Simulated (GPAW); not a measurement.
The system is Si.

```
CELL_PARAMETERS angstrom
-1.62691 1.62691 1.32033
1.62691 -1.62691 1.32033
1.62691 1.62691 -1.32033
ATOMIC_POSITIONS crystal
Si 0.00000 0.00000 0.00000
```

This isn't the form of Si at room conditions, which is diamond.

Base run:

| Property | Result |
| --- | --- |
| Program | GPAW 26.7.0 |
| Functional | LDA |
| Potentials or basis | the program's PAW data sets (release 1.2.1) made for this functional |
| Cutoff | 450 eV |
| Basis | pw |
| k mesh | 10 × 10 × 10 |
| Occupations | fermi-dirac, width 0.05 eV |
| Spin | no spin polarisation |

Its results: band gap on the k mesh none (metal or under the smearing width); pressure 0.6 GPa.

The run is repeated on the same cell with these changes: functional from LDA to r2SCAN; potentials or basis from the program's PAW data sets (release 1.2.1) made for this functional to GPAW PAW data sets (gpaw-data 1.2.1). What comes out?

Band gap on the k mesh none (metal or under the smearing width); pressure 1.1 GPa.

Caveats: the cutoff is short for stress and forces, so pressures can be off by a GPa or more; the PAW data sets were made with another functional, which shifts forces and pressure a little (some runs).

Not every run made on this cell is shown here.

Wall times: LDA single point, 2.6 s on one thread of AMD EPYC 9R45 (Zen 5); r2SCAN single point, 16 s on one thread of Arm Neoverse V2. The times give a sense of scale, and aren't a controlled comparison. The hosts were shared with other jobs, which can slow a run.
